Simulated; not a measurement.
BaGaSnH:

```xyz
4
Lattice="4.5914 0.0000 0.0000 -2.2957 3.9763 0.0000 0.0000 0.0000 5.4257" Properties=species:S:1:pos:R:3 pbc="T T T"
Ba    0.0000    2.6508    0.0000
Sn    2.2957    1.3254    2.4926
Ga    0.0000    0.0000    3.1887
H     0.0000    0.0000    4.9330
```

* Program: an electronic-structure code
* Task: single point
* Functional: PBE
* Potentials or basis: built-in PAW
* Cutoff: 420 eV (not typed: the program's choice for these potentials)
* k mesh: 7 × 7 × 5
* Occupations: fermi-dirac, width 0.05 eV
* Spin: no spin polarisation

On this cell: pressure 0.0 GPa; largest force 0.033 eV/Å; band gap on the k mesh 0.39 eV, direct.

The same run follows on a disturbed copy (atoms moved at random, drawn with an rms of 0.05 Å):

```
Ba Sn Ga H
1.0
     4.59140    0.00000    0.00000
    -2.29570    3.97627    0.00000
     0.00000    0.00000    5.42570
Ba Sn Ga H
1 1 1 1
Direct
  0.32195 0.66245 0.00059
  0.66919 0.33417 0.45679
  0.00473 0.00217 0.58515
  0.99465 0.00148 0.91027
```

Task: What does the disturbed cell give?

Result: The energy moves by +1.2 meV/atom; pressure -0.1 GPa; largest force 0.138 eV/Å; band gap on the k mesh 0.36 eV, direct.

Forces on the atoms (eV/Å):
```
Ba   0.106  0.060 -0.044
Sn  -0.027  0.012  0.025
Ga  -0.101 -0.049  0.080
H    0.021 -0.024 -0.061
```

Stress tensor (GPa, compression positive):
```
 0.06 -0.04  0.11
-0.04  0.10  0.00
 0.11  0.00 -0.47
```

Caveats: odd divisions of the mesh miss points on the zone boundary, where band edges often lie, so the gap on the mesh can be too wide; spin-orbit coupling is left out, which moves the levels of the heavy elements.

A k mesh can miss the band edges.

Timing: of two timed runs behind this (PBE single point; inputs of 4 atoms), the shorter took 4.6 s of wall time and the longer 16 s, on 2 threads of Arm Neoverse V1. Launch command: `dft run input.yaml --threads 2 --pin off --max-ram 5120MiB --backend cpu --events-out ev --progress --plain --runs-dir out`. The hosts were shared, so the times are rough. The program was a development build.
